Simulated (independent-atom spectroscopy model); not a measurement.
# Data sheet for Cu₂O from an independent-atom model

Density 6.147 g/cm³ (from a cell in the Crystallography Open Database); formula mass 143 g/mol; mass fractions Cu 88.8 %, O 11.2 %.

**X-ray optical constants.** Computed refractive index n = 1 − δ + iβ (Henke tables, independent atoms, no near-edge structure). The attenuation length counts photoabsorption alone, and no critical angle is given where β exceeds 0.3 δ.

```csv
hν (eV),δ,β,attenuation length (μm),critical angle (°)
82.3,4.126e-02,5.093e-02,0.0235,–
83.5,4.045e-02,4.976e-02,0.0237,–
391,5.193e-03,1.609e-03,0.157,–
524.9,2.768e-03,6.550e-04,0.287,4.26
676.8,1.728e-03,4.053e-04,0.360,3.37
801,1.135e-03,2.345e-04,0.525,2.73
2984.3,1.328e-04,1.407e-05,2.35,0.934
6930.3,2.358e-05,6.091e-07,23.4,0.393
9251.7,1.256e-05,1.542e-06,6.91,0.287
17479.3,3.894e-06,1.504e-07,37.5,0.160
```

The total electron density is 1.71 per Å³.

**X-ray fluorescence.** Calculated with the Sherman equation for a thick sample under monochromatic light: primary fluorescence only, ideal detector. Only a fixed set of main lines is modelled (Kα, Kβ; from Sc Lℓ, Lη, Lα, Lβ1-4,6,15, Lγ1-3; from Gd Mα and Mβ, which are rough), and Siegbahn partners within 80 eV are merged at their weighted mean. Lines under 1 keV or 0.3 % are left out.

Conditions: 15 keV photons, incidence 30°, take-off 60° from the surface.

```
energy (keV)  assignment  relative intensity  depth (μm)
       8.041    Cu Kα1,2               100.0         8.7
       8.905    Cu Kβ1,3                14.4         9.4
```

The depth is the 1/e sampling depth of each line in this geometry.

**Photoelectron survey.** Simulated without chemical shifts from Dirac-Slater cross sections, dipole angular factors and TPP-2M paths; analyser transmission is flat. The TPP-2M gap parameter is set to 0, which shortens the paths if the solid is an insulator. Listed are full shells bound by more than 14 eV, with kinetic energy above 150 eV and area above 1 % of the strongest (a doublet is listed only if both partners pass the cuts on binding and kinetic energy, and then whole if its stronger partner passes 1 %); Auger lines and the 2s levels of N, O and F are left out, and shallow levels are bands in real solids.

Conditions: photon energy 1486.7 eV, 90° between source and analyser.

Peaks as binding energy (eV) (assignment, relative intensity): 75.1 (Cu 3p3/2, 19.9), 77.3 (Cu 3p1/2, 10.3), 122.5 (Cu 3s, 12.4), 532.0 (O 1s, 14.3), 932.7 (Cu 2p3/2, 100.0), 952.3 (Cu 2p1/2, 50.2), 1096.7 (Cu 2s, 29.4).

**Electron mean free paths.** Computed with TPP-2M (inelastic) and free-atom Dirac partial waves (elastic, transport); the effective attenuation length for overlayers is L = λ(1 − 0.738 ω) with albedo ω = λ/(λ + λ_tr). The TPP-2M gap parameter is set to 0, which shortens the paths if the solid is an insulator. Both formulas are extrapolated above 2 keV.

TPP-2M valence count per formula unit: 28; free-electron plasmon energy 31.6 eV.

```
energy (eV)  inelastic λ (nm)  elastic (nm)  transport (nm)  albedo  attenuation length (nm)
        100             0.505         0.467           0.792   0.389                    0.360
        281             0.781         0.607            1.34   0.369                    0.568
        300             0.812         0.623            1.40   0.367                    0.592
       1400              2.40          1.43            8.58   0.219                     2.01
       3000              4.39          2.27            25.9   0.145                     3.92
       4480              6.10          2.95            48.0   0.113                     5.59
       5000              6.68          3.16            56.8   0.105                     6.16
       8000              9.90          4.40             121   0.076                     9.35
```
